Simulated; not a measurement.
# NaFeO2 (R-3m): notebook

The runs below take NaFeO2 through single point, with PBE.

Everything below comes from runs of the program. Logs are shortened: lines on timing, memory, paths and dates and some standing lists are left out, and cuts for length are marked.

## Step 1: The structure

It takes space group R-3m (No. 166, trigonal). Conventional cell: a = 3.018 Å, b = 3.018 Å, c = 16.011 Å, α = 90.00°, β = 90.00°, γ = 120.00°. Fe (site symmetry -3m) is surrounded by 6 O at 2.06 Å. Na (site symmetry -3m) is surrounded by 6 O at 2.35 Å. Around O (site symmetry 3m) lie 3 Fe at 2.06 Å and 3 Na at 2.35 Å.

The cell is a database's computed one.

## Step 2: Single point, PBE, collinear spin, ferromagnetic start

input.yaml reads:

```yaml
crystal:
  lattice:
    - [1.5090029946, 0.8712232851, 5.337054717]
    - [-1.5090029946, 0.8712232851, 5.337054717]
    - [0.0, -1.7424465703, 5.337054717]
  atoms:
    - { symbol: Fe, position: [0.5, 0.5, 0.5], spin: 3.0 }
    - { symbol: Na, position: [0.0, 0.0, 0.0] }
    - { symbol: O, position: [0.23486116, 0.23486116, 0.23486116] }
    - { symbol: O, position: [0.76513884, 0.76513884, 0.76513884] }
hamiltonian:
  xc: pbe
  pseudopotentials: { kind: paw }
magnetization:
  spin_polarized: true
kpoints:
  mp_grid: { grid: [10, 10, 10] }
scf:
  occupations: { method: gaussian, width: 0.028 }
output:
  forces: true
  stress: true
  eigenvalues: true
```

Potentials or basis: built-in PAW.

Run with:

```
$ dft run input.yaml --threads 2 --pin off --max-ram 5632MiB --backend cpu --events-out ev --progress --plain --runs-dir out
```

Standard output:

```text
Warning: RAYON_NUM_THREADS=2 ignored (pool sized by the plan → 2); use --threads N
basis.fft_grid_basis auto: the FFT boxes are laid along the combinations [[1, 0, -1], [0, 1, -1], [0, 0, 1]] of the cell's own vectors, 3.018, 3.018 and 5.614 Å long. The dense box has 24×24×40 points. Along the cell's own vectors, as sized, it would have 40×40×40, 2.78 times as many. Of the 12 symmetry operations that the crystal satisfies within crystal.symmetry.tolerance (time reversal apart; of a slab, those that keep its plane) the dense box along the cell's own vectors carries 12, and the one as laid loses 8 of those. basis.fft_grid_basis: typed keeps the cell's own vectors: state it where this run's energies or levels are differenced outside the engine with another run's, or held beside a run that keeps those vectors.
Engine: dft, x86_64-unknown-linux-gnu
Pseudopotentials: kind: paw
Pseudopotential: Fe, paw, valence charge 16, recommended cutoff 420 eV (normal), Fe.paw
Pseudopotential: Na, paw, valence charge 9, recommended cutoff 420 eV (normal), Na.paw
Pseudopotential: O, paw, valence charge 6, recommended cutoff 420 eV (normal), O.paw
Functional definition: PBE
  parameter kappa = 0.804
  parameter beta = 0.06672455060314922
  exchange = pbe_x(kappa = kappa, mu = beta*pi^2/3)
  correlation = pbe_c(beta = beta)
Crystal: 4 atoms, lattice volume = 42.099 Å³
Basis set: ecut = 420 eV, 809 PW (Γ), FFT grids on a1−a3, a2−a3, a3, exchange–correlation on 48×48×80 points (8 copies of the dense FFT grid, shifted against one another)
Bands: 24, of which v1, the nominal top of the filled ones, is band 19 counted from 1 (18 counted from 0)
Symmetry: 12 space group operations
Space group: R-3m (ITA 166), of the structure as read, at distance tolerance 3.5e-5 Å
Magnetic group: BNS 166.97 (UNI 1327), of the structure as read, at distance tolerance 3.5e-5 Å
k-points: 116 of 1000
Non-local potential: Fe, projectors of the file, l = 0: 3, l = 1: 2, l = 2: 3, l = 3: 1
Non-local potential: Na, projectors of the file, l = 0: 3, l = 1: 2, l = 2: 1
Non-local potential: O, projectors of the file, l = 0: 2, l = 1: 2, l = 2: 1
PAW form: soft (Blöchl's): semilocal exchange-correlation on the pseudo side does not see the compensation charge
PAW one-centre angular grid: Fe, 590 points (default); XC on 64 Gauss nodes
PAW one-centre angular grid: Na, 110 points (default); XC on 64 Gauss nodes
PAW one-centre angular grid: O, 110 points (default); XC on 64 Gauss nodes
Initial density: superposition of atomic densities (chi_scale 0.1, normalization cell, long waves kept (reshape's long-wave potential 0.11 eV rms))
Starting moments: Σ|m| = 3 μB on 1 of 4 sites
Initial wavefunctions: pseudopotential atomic-orbital guess
Functional: x = pbe(κ = 0.804, μ = 0.2195149727645171), c = pbe(β = 0.06672455060314922)
SCF iter   1: F=—  HF=-7102.575382 eV  |F-HF|=—  |Δ(HF+E_count)|=         —  Δρ=8.33e-2 (↑8.33e-2 ↓4.93e-2)  dr2=3.59e0  dr2_m=6.77e-1  M=3.466 μB ∫|m|=3.466 μB  β_m=0.30  ethr=3.10e-3  ⟨swp⟩=5.0  Hψ=21427  notcnv=0
Mixer restart at iter 1: flushing history
preconditioner: auto → Kerker (q_TF=auto, 2.670 Å⁻¹)  [metal: Δε(μ)=0.002 eV  Ē_g=15.572 eV  σ=0.028 eV  W_gap=0.04  n_scr=16 (ndim 8)  ℏωp=29.7 eV  f_vac=0.000  D(μ)=4.56/eV (n_scr^D=60)]
spin=Collinear: Kerker preconditioning applied to the charge; magnetization (m = ρ↑ − ρ↓) channel mixes plain (no charge-response kernel on spin).
[... 12 lines left out ...]
SCF iter  13: F=—  HF=-7102.195377 eV  |F-HF|=—  |Δ(HF+E_count)|=   4.72e-7  Δρ=9.73e-6 (↑9.73e-6 ↓6.67e-6)  dr2=7.52e-8  dr2_m=5.84e-9  M=4.912 μB ∫|m|=4.917 μB  β_m=0.99  ethr=2.36e-9  ⟨swp⟩=2.0  Hψ=8698  notcnv=0  defer=321
SCF iter  14: F=-7102.195377 eV  HF=-7102.195377 eV  |F-HF|=1.86e-9  |Δ(HF+E_count)|=   7.98e-8  Δρ=5.79e-6 (↑2.25e-6 ↓5.79e-6)  dr2=1.40e-8  dr2_m=3.86e-9  M=4.912 μB ∫|m|=4.917 μB  ethr=2.03e-10  ⟨swp⟩=4.6  Hψ=21021  notcnv=0
SCF 1 converged in 14 iterations: F = -7102.195377 eV  dr2 = 1.40e-8
SCF converged after 14 iterations
Magnetization: 4.9121 μB (20.9561 up, 16.0439 down)
Absolute magnetization: 4.9175 μB (∫|ρ↑−ρ↓|, with the PAW one-centre terms)
Spin contamination: 0.0079 ħ² per cell (⟨S²⟩ above its minimum at these occupations)
Per-site moments (μB) at R_I (Å): [(3.789035741602295, 0.848217481533292), (0.009429606234805318, 0.969327456083251), (0.3683358146640334, 0.8482174815332924), (0.36833581466403414, 0.848217481533292)]
Free energy (F): -7102.195377 eV
Harris-Foulkes:  -7102.195377 eV  (|F-HF|=1.86e-9)
Internal energy: -7102.194816 eV  (E = F + TS)
E sigma→0 (E₀):  -7102.195097 eV
Entropy (-TS):   -0.000561 eV (-0.140 meV/atom)
Fermi energy:    9.590884 eV
--- Per-component energies (eV) ---
  E_band       = -517.481228
  E_kinetic    = 808.690167
  E_local      = -4496.137962  (includes V_loc(G=0)·N_el)
  E_nonlocal   = 438.498488
  E_hartree    = 1764.067863
  E_xc         = -302.450934
  E_vxc        = -387.519242  (∫ρ·V_xc dr)
  E_paw        = -1946.369419  (= ΣΔE_a)
  E_vpaw       = -409.160971  (= ΣTr[D̂ρ^β])
  E_aug_tail   = 0.005455  (compensation charges beyond the density's cutoff)
  E_ewald      = -3368.498473
  E_smearing   = -0.000561  (= −TS)
  E_closure    = 0.000000  (closes the sum)
  Σ components = -7102.195377   (vs F -7102.195377, Δ=0.00e0)
--- Forces (eV/Å), atoms counted from 1 ---
  atom   1  Fe     0.00000000     0.00000000     0.00000000
  atom   2  Na    -0.00000000     0.00000000     0.00000000
  atom   3  O      0.00000000    -0.00000000     0.18793476
  atom   4  O      0.00000000     0.00000000    -0.18793476
  max |Σ_I F_I| component: 7.23e-20 eV/Å
--- Stress (GPa, compression-positive) ---
        5.477562       0.000000       0.000000
        0.000000       5.477562      -0.000000
        0.000000      -0.000000       5.610892
  P = ⅓ Tr σ = 5.5220 GPa (55.220 kbar)
--- Band table (eV; the first three rows and the last of 232) ---
  k-point 0 ↑: bands = ["-81.1650", "-47.1588", "-47.1316", "-47.1316", "-41.0266", "-13.0264", "-12.8735", "-12.8735", "-9.5353", "-8.1518", "2.8362", "3.7209", "3.7209", "5.5415", "5.5415", "6.7518", "7.3250", "7.5174", "7.5174", "9.6109", "9.6109", "12.6374", "16.4223", "18.6626"]
  k-point 1 ↑: bands = ["-81.1646", "-47.1582", "-47.1358", "-47.1326", "-41.0245", "-13.0156", "-12.9011", "-12.8783", "-9.4368", "-8.1576", "2.9764", "3.6693", "3.7846", "5.3908", "5.4514", "6.5816", "7.3162", "7.4255", "7.5372", "9.3165", "9.5587", "13.1472", "16.8529", "18.7471"]
  k-point 2 ↑: bands = ["-81.1636", "-47.1566", "-47.1466", "-47.1353", "-41.0188", "-12.9887", "-12.9693", "-12.8908", "-9.1745", "-8.1700", "3.3029", "3.6319", "3.9369", "4.8130", "5.2946", "6.2670", "7.1657", "7.4243", "7.4852", "8.7613", "9.4697", "14.3195", "17.7488", "19.0180"]
  k-point 115 ↓: bands = ["-76.4138", "-42.5310", "-42.4856", "-42.4856", "-41.0181", "-13.0223", "-12.8652", "-12.8652", "-8.6967", "-7.7758", "4.6870", "5.7782", "5.7782", "6.6433", "8.0845", "8.0845", "9.7346", "9.7346", "10.4166", "12.2706", "12.2706", "15.3453", "15.6032", "18.8914"]
```

It took 9.6 s on 2 threads of Intel Xeon Platinum 8259CL at 2.50GHz (Skylake/Cascade Lake), shared host; peak memory 0.5 GiB.

Results:

| Property | Result |
| --- | --- |
| Free energy | -7102.1954 eV |
| Pressure | 5.5 GPa |
| Largest force | 0.188 eV/Å |
| Band gap on the k mesh | none (metal or under the smearing width) |
| Net moment | 4.91 μB per cell |
| Absolute moment | 4.92 μB per cell |
| Site moments | Fe +3.79; Na +0.01; O +0.37 μB |

Forces on the atoms (eV/Å):
```
Fe   0.000  0.000  0.000
Na   0.000  0.000  0.000
O    0.000  0.000  0.188
O    0.000  0.000 -0.188
```

Caveat: the pressure holds a Pulay correction of +0.6 GPa for the finite cutoff; a cell with one magnetic atom can't hold antiferromagnetic order, which such compounds often take; semilocal functionals often make such compounds metallic where correlation or magnetic order opens a gap, which also shifts bond lengths.

## Step 3: Single point, PBE, collinear spin, ferromagnetic start

input.yaml, as its differences from that of step 2:

```diff
@@ -18,3 +18,3 @@
 scf:
-  occupations: { method: gaussian, width: 0.028 }
+  occupations: { method: gaussian, width: 0.013 }
 output:
```

Potentials or basis: built-in PAW.

Run with:

```
$ dft run input.yaml --threads 2 --pin off --max-ram 5632MiB --backend cpu --events-out ev --progress --plain --runs-dir out
```

It took 9.8 s on 2 threads of Intel Xeon Platinum 8259CL at 2.50GHz (Skylake/Cascade Lake), shared host; peak memory 0.53 GiB.

Results (log left out):

- Free energy: -7102.1952 eV
- Pressure: 5.5 GPa
- Largest force: 0.188 eV/Å
- Band gap on the k mesh: none (metal or under the smearing width)
- Net moment: 4.91 μB per cell
- Absolute moment: 4.92 μB per cell
- Site moments: Fe +3.79; Na +0.01; O +0.37 μB

Forces in eV/Å, atoms in the order of the input:
```
Fe   0.000  0.000  0.000
Na   0.000  0.000  0.000
O    0.000  0.000  0.188
O    0.000  0.000 -0.188
```

Stress tensor (GPa, compression positive):
```
5.47 0.00 0.00
0.00 5.47 0.00
0.00 0.00 5.60
```

Levels at points of the mesh, in eV from the Fermi level:
Spin up:
| k point | band 17 | band 18 | band 19 | band 20 | band 21 | band 22 | band 23 | band 24 |
| --- | --- | --- | --- | --- | --- | --- | --- | --- |
| (0.00, 0.00, 0.00) | -2.27 | -2.07 | -2.07 | 0.02 | 0.02 | 3.05 | 6.83 | 9.07 |
| (0.00, 0.00, -0.50) | -3.38 | -3.23 | -2.94 | -0.63 | -0.09 | 8.32 | 8.43 | 9.36 |
| (0.00, -0.50, -0.50) | -3.24 | -3.09 | -3.03 | -0.41 | -0.07 | 6.82 | 8.84 | 9.35 |
| (-0.50, -0.50, -0.50) | -2.57 | -2.14 | -2.14 | 0.08 | 0.08 | 5.11 | 5.33 | 8.87 |
Spin down:
```tsv
k point	band 14	band 15	band 16	band 17	band 18	band 19
(0.00, 0.00, 0.00)	-1.66	-1.44	-1.44	0.14	0.14	0.78
(0.00, 0.00, -0.50)	-3.56	-2.80	-2.61	0.03	0.78	0.95
(0.00, -0.50, -0.50)	-3.28	-2.62	-2.49	-0.10	0.78	0.94
(-0.50, -0.50, -0.50)	-2.95	-1.51	-1.51	0.14	0.14	0.83
```

Caveat: the pressure holds a Pulay correction of +0.6 GPa for the finite cutoff; a cell with one magnetic atom can't hold antiferromagnetic order, which such compounds often take; semilocal functionals often make such compounds metallic where correlation or magnetic order opens a gap, which also shifts bond lengths. With open d or f shells a metallic result of PBE can be an artefact of self-interaction; +U or a hybrid may open a gap.
